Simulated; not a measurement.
Crystal: SrMn2P2.

```
Sr Mn P
1.0
     3.85173    0.00000    0.00000
    -1.92586    3.33569    0.00000
     0.00000    0.00000    7.12575
Sr Mn P
1 2 2
Direct
  0.00000 0.00000 0.00000
  0.33333 0.66667 0.61223
  0.66667 0.33333 0.38777
  0.33333 0.66667 0.29406
  0.66667 0.33333 0.70594
```

The cell is a database's computed one.

Program: an electronic-structure code. Alike in all runs: task band structure; potentials or basis built-in PAW; spin collinear, ferromagnetic start; cell as given; k mesh 8 × 8 × 4; cutoff (eV) 420; smearing fermi-dirac 0.05 eV.

**Question.** Order these runs on this cell by their pressure, lowest first.
A. level BLYP
B. level LDA
C. level revPBE

**Answer.** B (-8.8 GPa), C (2.0 GPa), A (4.1 GPa).

Caveats: only a ferromagnetic start was run, and an antiferromagnetic order may lie lower in energy; the PAW data sets come from PBE, with cores solved anew for the run's functional, which leaves a small shift of forces and pressure.

Runs at the PBE level aren't shown here.

Timing: 3 timed runs behind this (inputs of 5 atoms) took 24 to 26 s of wall time each, on 2 threads of Intel Xeon Platinum 8175M (Skylake/Cascade Lake) or Intel Xeon Platinum 8259CL (Skylake/Cascade Lake). The hosts were shared with other jobs. The program was a development build.
